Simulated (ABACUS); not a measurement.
The system is BiBrO.

```
Bi Br O
1.0
     3.91600    0.00000    0.00000
     0.00000    3.91600    0.00000
     0.00000    0.00000    8.07700
Bi Br O
2 2 2
Direct
  0.50000 0.00000 0.84600
  0.00000 0.50000 0.15400
  0.50000 0.00000 0.34700
  0.00000 0.50000 0.65300
  0.50000 0.50000 0.00000
  0.00000 0.00000 0.00000
```

Base run:

- Program: ABACUS 3.10.1
- Functional: PBEsol
- Potentials or basis: PseudoDojo NC SR 0.4.1 PBEsol standard
- Cutoff: 1143 eV
- Density cutoff: 4572 eV
- Basis: plane waves
- k mesh: 6 × 6 × 3
- Occupations: fermi-dirac, width 0.05 eV
- Spin: no spin polarisation

Its results: band gap on the k mesh 2.15 eV, indirect (least direct gap 2.42 eV); pressure 0.4 GPa; largest force 0.249 eV/Å.

Task: The run is repeated on the same cell with these changes: functional from PBEsol to LDA; potentials or basis from PseudoDojo NC SR 0.4.1 PBEsol standard to PseudoDojo NC SR 0.4.1 LDA stringent; cutoff from 1143 eV to 1252 eV; density cutoff from 4572 eV to 5007 eV; valence electrons from 56 to 92. What comes out?

Result: Band gap on the k mesh 2.13 eV, indirect (least direct gap 2.37 eV); pressure -2.8 GPa; largest force 0.198 eV/Å.

Caveats: spin-orbit coupling is left out, which as a rule narrows the gap of such compounds by several tenths of an eV; an odd mesh through Γ misses points on the zone boundary, where band edges often lie.

Not every run made on this cell is shown here.

Wall-clock times with 6 atoms in the input: LDA band structure, 98 s on 4 MPI ranks of Intel Xeon Platinum 8259CL (Skylake/Cascade Lake); PBEsol band structure, 2.5 min on 4 MPI ranks of Intel Xeon at 2.5 GHz (Skylake/Cascade Lake). Launch command: `OMP_NUM_THREADS=1 mpirun -np 4 abacus > log`. The times give a sense of scale, and aren't a controlled comparison. The hosts were shared, so the times are rough.
